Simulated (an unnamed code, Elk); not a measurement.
# Code against code: K (Fm-3m)

```
CELL_PARAMETERS angstrom
0.00000 2.52400 2.52400
2.52400 0.00000 2.52400
2.52400 2.52400 0.00000
ATOMIC_POSITIONS crystal
K 0.00000 0.00000 0.00000
```

Cell and positions are as listed in the database, not relaxed. Both programs use PBEsol, scalar-relativistic bands, a 10×10×10 mesh for the density and a 16×16×16 mesh for the levels. Elk 11.2.3 with local patches: APW+lo, RKmax 7.5, extra and conduction local orbitals on the fine mesh. The unnamed code: LAPW with a basis error target of 1 meV/atom.

Problem. How do the interband spectra along x compare, as means of ε₂ over windows of 3 eV (independent particles; Gaussian lines of σ = 0.15 eV in the unnamed code, Lorentzian lines of half width 0.19 eV in Elk)?

Solution. 

```json
{"window (eV)": "3 to 6", "Elk": "1.36", "unnamed code": "1.45", "unnamed code/Elk": "1.07"}
{"window (eV)": "6 to 9", "Elk": "0.40", "unnamed code": "0.40", "unnamed code/Elk": "1.01"}
{"window (eV)": "9 to 12", "Elk": "0.18", "unnamed code": "0.14", "unnamed code/Elk": "0.78"}
{"window (eV)": "12 to 15", "Elk": "0.16", "unnamed code": "0.11", "unnamed code/Elk": "0.69"}
{"window (eV)": "15 to 18", "Elk": "1.25", "unnamed code": "1.29", "unnamed code/Elk": "1.03"}
{"window (eV)": "18 to 21", "Elk": "1.79", "unnamed code": "1.87", "unnamed code/Elk": "1.05"}
{"window (eV)": "21 to 24", "Elk": "1.36", "unnamed code": "1.39", "unnamed code/Elk": "1.02"}
```

Lorentzian tails move some weight between windows, most of all next to a gap or a strong peak.

Problem. And the Drude plasma energy along x?

Solution. Elk's sum at the mesh points (smearing 0.19 eV) gives 4.76 eV, the unnamed code's at the mesh points (smearing 0.027 eV) 5.91 eV, and a sum over the unnamed code's slopes with each state quadratic over its cell 4.92 eV. Sums at mesh points hang on mesh and smearing, so their spread is mostly sampling and not basis.

Known limits: cell far from its zero-pressure volume under this functional; these sums move with the mesh, by several per cent and more for small sheets.

Wall-clock times: PBEsol band structure in the unnamed code, 16 s on one thread of Intel Xeon Platinum 8488C (Sapphire Rapids). The hosts were shared, so the times are rough. The unnamed code was a development build.
